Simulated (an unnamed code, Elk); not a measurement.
Do two all-electron codes agree on BiTe?

```
CELL_PARAMETERS angstrom
0.00000 3.25332 3.25332
3.25332 0.00000 3.25332
3.25332 3.25332 0.00000
ATOMIC_POSITIONS crystal
Bi 0.00000 0.00000 0.00000
Te 0.50000 0.50000 0.50000
```

Atom numbers follow the list: Bi1, Te2.

The cell is the one relaxed in the Materials Project (mp-567362), not relaxed further here; entries there can be hypothetical.

No spin–orbit coupling, which matters for the heavy atoms here.

Methods: DFT, PBE, all-electron LAPW, scalar-relativistic (unnamed code); DFT, PBE, all-electron APW+lo, Dirac cores, scalar-relativistic bands (Elk 11.2.3 with local patches).

For LAPW: a Γ-centred 10×10×10 k mesh, Fermi–Dirac smearing of 0.05 eV, basis error target 1 meV/atom, no spin polarisation. Elk uses a Γ-centred 9×9×9 k mesh, Fermi–Dirac smearing of 0.0272 eV, R·Kmax = 8 on the mean sphere radius, lmax = 10.

Levels are in eV from the Fermi level of each run, named by the unnamed code's filling and matched by band index.

Question: Give the gap or its absence and band levels at some symmetry points as each program finds them.

Answer: Gap: none: with an odd electron count and no spin polarisation the bands can't all be full, a metal in this set-up (spin order or a larger cell could open a gap).
```json
{"quantity": "third level below zero at W (0.500, 0.250, 0.750)", "unnamed code": "-4.870", "Elk": "-4.834", "difference": "+0.036"}
{"quantity": "highest filled level at W (0.500, 0.250, 0.750)", "unnamed code": "-0.250", "Elk": "-0.208", "difference": "+0.042"}
{"quantity": "lowest empty level at W (0.500, 0.250, 0.750)", "unnamed code": "3.878", "Elk": "3.923", "difference": "+0.045"}
{"quantity": "third empty level at W (0.500, 0.250, 0.750)", "unnamed code": "5.145", "Elk": "5.204", "difference": "+0.059"}
{"quantity": "third level below zero at K (0.375, 0.375, 0.750)", "unnamed code": "-5.184", "Elk": "-5.147", "difference": "+0.037"}
{"quantity": "highest filled level at K (0.375, 0.375, 0.750)", "unnamed code": "-3.392", "Elk": "-3.356", "difference": "+0.036"}
{"quantity": "lowest empty level at K (0.375, 0.375, 0.750)", "unnamed code": "1.944", "Elk": "1.986", "difference": "+0.042"}
{"quantity": "third empty level at K (0.375, 0.375, 0.750)", "unnamed code": "3.862", "Elk": "3.911", "difference": "+0.049"}
{"quantity": "third level below zero at U (0.625, 0.250, 0.625)", "unnamed code": "-5.184", "Elk": "-5.147", "difference": "+0.037"}
{"quantity": "highest filled level at U (0.625, 0.250, 0.625)", "unnamed code": "-3.392", "Elk": "-3.356", "difference": "+0.036"}
{"quantity": "lowest empty level at U (0.625, 0.250, 0.625)", "unnamed code": "1.944", "Elk": "1.986", "difference": "+0.042"}
{"quantity": "third empty level at U (0.625, 0.250, 0.625)", "unnamed code": "3.862", "Elk": "3.911", "difference": "+0.049"}
```

Question: How closely do the listed levels (all under 8 eV) agree, and where least?

Answer: On average within 43 meV; the largest difference is 59 meV, for the third empty level at W (0.500, 0.250, 0.750). Mesh, smearing or basis can differ between the runs, so the differences give a measure of numerical error and don't rank the programs.

Wall time with 2 atoms in the input: unnamed code, 9.4 s, on one thread (processor not recorded). The unnamed code was a development build.
